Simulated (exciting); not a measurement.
# In2Au (Fm-3m) in exciting: reference runs

Aim: a first look at In2Au with PBEsol, on the cell as given.

Program: exciting sodium. These are calculated values, not measurements. Logs are shortened: lines on timing, memory, paths and dates and some standing lists are left out, and cuts for length are marked.

**1. The structure**

It takes space group Fm-3m (No. 225, cubic). The conventional cell has a = 6.502 Å, b = 6.502 Å, c = 6.502 Å, α = 90.00°, β = 90.00°, γ = 90.00°. Around Au (site symmetry m-3m) lie 8 In at 2.82 Å. Around In (site symmetry -43m) lie 4 Au at 2.82 Å.

**2. Single point, PBEsol**

File input.xml:

```xml
<input>
  <title>In2Au</title>
  <structure speciespath="./" tshift="false">
    <crystal scale="1">
      <basevect>0.000000000000 6.143499631158 6.143499631158</basevect>
      <basevect>6.143499631158 0.000000000000 6.143499631158</basevect>
      <basevect>6.143499631158 6.143499631158 0.000000000000</basevect>
    </crystal>
    <species speciesfile="Au.xml" rmt="2.3">
      <atom coord="0.000000000000 0.000000000000 0.000000000000"/>
    </species>
    <species speciesfile="In.xml" rmt="2.3">
      <atom coord="0.750000000000 0.750000000000 0.750000000000"/>
      <atom coord="0.250000000000 0.250000000000 0.250000000000"/>
    </species>
  </structure>
  <groundstate do="fromscratch" ngridk="7 7 7" rgkmax="9" gmaxvr="14" lmaxapw="10" lmaxmat="10" lmaxvr="8" xctype="GGA_PBE_SOL" stype="Fermi Dirac" swidth="0.00183747" nempty="16" ValenceRelativity="iora*" epsengy="1e-05" epspot="1e-05" maxscl="60" tforce="true" outputlevel="normal"/>
  <properties>
    <chargedensityplot>
      <plot3d>
        <box grid="23 23 23">
          <origin coord="0 0 0"/>
          <point coord="1 0 0"/>
          <point coord="0 1 0"/>
          <point coord="0 0 1"/>
        </box>
      </plot3d>
    </chargedensityplot>
    <elfplot>
      <plot3d>
        <box grid="23 23 23">
          <origin coord="0 0 0"/>
          <point coord="1 0 0"/>
          <point coord="0 1 0"/>
          <point coord="0 0 1"/>
        </box>
      </plot3d>
    </elfplot>
    <exccplot>
      <plot3d>
        <box grid="23 23 23">
          <origin coord="0 0 0"/>
          <point coord="1 0 0"/>
          <point coord="0 1 0"/>
          <point coord="0 0 1"/>
        </box>
      </plot3d>
    </exccplot>
  </properties>
</input>
```

Potentials or basis: all-electron LAPW+lo, shipped species files, valence relativity iora*.

The run is started by

```console
> OMP_NUM_THREADS=1 exciting_smp
```

INFO.OUT:

```text
================================================================================
EXCITING SODIUM started
[... 10 lines left out ...]

 Lattice vectors (cartesian) :
      0.0000000000      6.1434996312      6.1434996312
      6.1434996312      0.0000000000      6.1434996312
      6.1434996312      6.1434996312      0.0000000000

 Reciprocal lattice vectors (cartesian) :
     -0.5113685753      0.5113685753      0.5113685753
      0.5113685753     -0.5113685753      0.5113685753
      0.5113685753      0.5113685753     -0.5113685753

 Unit cell volume                           :     463.7431474494
 Brillouin zone volume                      :       0.5348870702

 Species :    1 (Au)
     parameters loaded from                 :    Au.xml
     name                                   :    gold
     nuclear charge                         :     -79.00000000
     electronic charge                      :      79.00000000
     atomic mass                            :  359048.05590000
     muffin-tin radius                      :       2.30000000
     # of radial points in muffin-tin       :     450

     atomic positions (lattice) :
       1 :   0.00000000  0.00000000  0.00000000

 Species :    2 (In)
     parameters loaded from                 :    In.xml
     name                                   :    indium
     nuclear charge                         :     -49.00000000
     electronic charge                      :      49.00000000
     atomic mass                            :  209300.41010000
     muffin-tin radius                      :       2.30000000
     # of radial points in muffin-tin       :     400

     atomic positions (lattice) :
       1 :   0.75000000  0.75000000  0.75000000
       2 :   0.25000000  0.25000000  0.25000000

 Total number of atoms per unit cell        :       3

 Spin treatment                             :    spin-unpolarised

 Number of Bravais lattice symmetries       :      48
 Number of crystal symmetries               :      48

 k-point grid                               :       7    7    7
 Total number of k-points                   :      20
 k-point set is reduced with crystal symmetries

 R^MT_min * |G+k|_max (rgkmax)              :       9.00000000
 Species with R^MT_min                      :       1 (Au)
 Maximum |G+k| for APW functions            :       3.91304348
 Maximum |G| for potential and density      :      14.00000000

 G-vector grid sizes                        :      40    40    40
 Total number of G-vectors                  :   21595

 Maximum angular momentum used for
     APW functions                          :      10
     computing H and O matrix elements      :      10
     potential and density                  :       8
     inner part of muffin-tin               :       2

 Total nuclear charge                       :    -177.00000000
 Total electronic charge                    :     177.00000000
 Total core charge                          :     108.00000000
 Total valence charge                       :      69.00000000

 Number of empty states                     :      16
 Total number of valence states             :      51

 Maximum Hamiltonian size                   :     549
 Maximum number of plane-waves              :     489
 Total number of local-orbitals             :      60

 Exchange-correlation type                  :      22
[... 23 lines left out ...]
+ SCF iteration number :    1                                                  +
++++++++++++++++++++++++++++++++++++++++++++++++++++++++++++++++++++++++++++++++
 Total energy                               :    -30769.26097340
 _______________________________________________________________
 Fermi energy                               :         0.30141636
 Kinetic energy                             :     34258.73946832
 Coulomb energy                             :    -64353.67509354
 Exchange energy                            :      -662.92013732
 Correlation energy                         :       -11.40521086

 DOS at Fermi energy (states/Ha/cell)       :        34.12076452

 Electron charges :
     core                                   :       108.00000000
     core leakage                           :         0.00297501
     valence                                :        69.00000000
     interstitial                           :         7.19040720
     charge in muffin-tin spheres :
                  atom     1    Au          :        76.44195337
                  atom     2    In          :        46.68381972
                  atom     3    In          :        46.68381972
     total charge in muffin-tins            :       169.80959280
     total charge                           :       177.00000000

++++++++++++++++++++++++++++++++++++++++++++++++++++++++++++++++++++++++++++++++
+ SCF iteration number :    2                                                  +
++++++++++++++++++++++++++++++++++++++++++++++++++++++++++++++++++++++++++++++++
 Total energy                               :    -30797.70019951
 _______________________________________________________________
 Fermi energy                               :         0.29058533
 Kinetic energy                             :     34239.46708197
 Coulomb energy                             :    -64362.35017737
 Exchange energy                            :      -663.40654642
 Correlation energy                         :       -11.41055770
[... 241 lines left out ...]
 DOS at Fermi energy (states/Ha/cell)       :        52.92908479

 Electron charges :
     core                                   :       108.00000000
     core leakage                           :         0.00283161
     valence                                :        69.00000000
     interstitial                           :         6.81404715
     charge in muffin-tin spheres :
                  atom     1    Au          :        76.82752440
                  atom     2    In          :        46.67921423
                  atom     3    In          :        46.67921423
     total charge in muffin-tins            :       170.18595285
     total charge                           :       177.00000000

 RMS change in effective potential (target) :  0.294249E-03  ( 0.100000E-04)
 Absolute change in total energy   (target) :  0.564360      ( 0.100000E-04)
 Charge distance                   (target) :  0.870755E-04  ( 0.100000E-04)
 Abs. change in max-nonIBS-force   (target) :   0.00000      ( 0.500000E-04)

++++++++++++++++++++++++++++++++++++++++++++++++++++++++++++++++++++++++++++++++
[... 11 further cycles ...]
+ SCF iteration number :   22                                                  +
++++++++++++++++++++++++++++++++++++++++++++++++++++++++++++++++++++++++++++++++
 Total energy                               :    -30803.89049630
 _______________________________________________________________
 Fermi energy                               :         0.28085385
 Kinetic energy                             :     34234.65054403
 Coulomb energy                             :    -64363.61166847
 Exchange energy                            :      -663.51739623
 Correlation energy                         :       -11.41197563

 DOS at Fermi energy (states/Ha/cell)       :        52.94204887

 Electron charges :
     core                                   :       108.00000000
     core leakage                           :         0.00283200
     valence                                :        69.00000000
     interstitial                           :         6.81408914
     charge in muffin-tin spheres :
                  atom     1    Au          :        76.82761967
                  atom     2    In          :        46.67914559
                  atom     3    In          :        46.67914559
     total charge in muffin-tins            :       170.18591086
     total charge                           :       177.00000000

 RMS change in effective potential (target) :  0.578572E-04  ( 0.100000E-04)
 Absolute change in total energy   (target) :  0.359518E-01  ( 0.100000E-04)
 Charge distance                   (target) :  0.623110E-05  ( 0.100000E-04)
 Abs. change in max-nonIBS-force   (target) :   0.00000      ( 0.500000E-04)

++++++++++++++++++++++++++++++++++++++++++++++++++++++++++++++++++++++++++++++++
+ SCF iteration number :   23                                                  +
++++++++++++++++++++++++++++++++++++++++++++++++++++++++++++++++++++++++++++++++
 Total energy                               :    -30803.86980607
 _______________________________________________________________
 Fermi energy                               :         0.28085026
 Kinetic energy                             :     34234.65837415
 Coulomb energy                             :    -64363.59929932
 Exchange energy                            :      -663.51691095
 Correlation energy                         :       -11.41196994
[... 241 lines left out ...]
 DOS at Fermi energy (states/Ha/cell)       :        52.94462653

 Electron charges :
     core                                   :       108.00000000
     core leakage                           :         0.00283206
     valence                                :        69.00000000
     interstitial                           :         6.81409884
     charge in muffin-tin spheres :
                  atom     1    Au          :        76.82762571
                  atom     2    In          :        46.67913772
                  atom     3    In          :        46.67913772
     total charge in muffin-tins            :       170.18590116
     total charge                           :       177.00000000

 RMS change in effective potential (target) :  0.127224E-08  ( 0.100000E-04)
 Absolute change in total energy   (target) :  0.350773E-05  ( 0.100000E-04)
 Charge distance                   (target) :  0.492215E-09  ( 0.100000E-04)
 Abs. change in max-nonIBS-force   (target) :   0.00000      ( 0.500000E-04)

++++++++++++++++++++++++++++++++++++++++++++++++++++++++++++++++++++++++++++++++
| Convergency criteria checked for the last 2 iterations                       +
| Convergence targets achieved. Performing final SCF iteration                 +
++++++++++++++++++++++++++++++++++++++++++++++++++++++++++++++++++++++++++++++++
 Total energy                               :    -30803.87776523
 _______________________________________________________________
 Fermi energy                               :         0.28085172
 Kinetic energy                             :     34234.65530275
 Coulomb energy                             :    -64363.60400006
 Exchange energy                            :      -663.51709576
 Correlation energy                         :       -11.41197216

 DOS at Fermi energy (states/Ha/cell)       :        52.94462631

 Electron charges :
     core                                   :       108.00000000
     core leakage                           :         0.00283206
     valence                                :        69.00000000
     interstitial                           :         6.81409885
     charge in muffin-tin spheres :
                  atom     1    Au          :        76.82762571
                  atom     2    In          :        46.67913772
                  atom     3    In          :        46.67913772
     total charge in muffin-tins            :       170.18590115
     total charge                           :       177.00000000

++++++++++++++++++++++++++++++++++++++++++++++++++++++++++++++++++++++++++++++++
+ Self-consistent loop stopped                                                 +
++++++++++++++++++++++++++++++++++++++++++++++++++++++++++++++++++++++++++++++++
 STATE.OUT is written

--------------------------------------------------------------------------------
- Writing atomic positions and forces                                          -
--------------------------------------------------------------------------------

 Atomic positions (lattice) :
 atom     1  Au  :     0.00000000    0.00000000    0.00000000
 atom     2  In  :     0.75000000    0.75000000    0.75000000
 atom     3  In  :     0.25000000    0.25000000    0.25000000

 Total atomic forces including IBS (cartesian) :
 atom     1  Au  :    -0.00000000   -0.00000000    0.00000000
 atom     2  In  :     0.00000000    0.00000000   -0.00000000
 atom     3  In  :     0.00000000    0.00000000   -0.00000000

 Atomic force components including IBS (cartesian) :
 atom     1  Au  :    -0.00000000   -0.00000000   -0.00000000   HF force
                 :    -0.00000000   -0.00000000   -0.00000000   core correction
                 :    -0.00000000   -0.00000000   -0.00000000   IBS correction
 atom     2  In  :     0.00000000    0.00000000   -0.00000000   HF force
                 :    -0.00000000   -0.00000000   -0.00000000   core correction
                 :    -0.00000000    0.00000000   -0.00000000   IBS correction
 atom     3  In  :    -0.00000000    0.00000000    0.00000000   HF force
                 :     0.00000000    0.00000000    0.00000000   core correction
                 :     0.00000000   -0.00000000    0.00000000   IBS correction

********************************************************************************
[... 7 lines left out ...]
| EXCITING SODIUM stopped                                                      =
================================================================================
```

Run time: 6.1 min. Hardware: 1 thread of Intel Xeon Platinum 8259CL at 2.50GHz (Skylake/Cascade Lake), shared host; peak memory 0.18 GiB.

What came out:

- Free energy: -838216.2301 eV
- Band gap on the k mesh: none (metal or under the smearing width)
- All electrons inside the program's atomic spheres: Au 76.83; In 46.68 (radii Au 2.3, In 2.3 bohr)

Caveat: the log's total energy holds no entropy term; the free energy is that total less TS from the occupations; the basis of Au and Ba changes in steps between geometries, so energy differences can be off by several meV. Spin-orbit coupling is left out, which matters for the levels of Au.
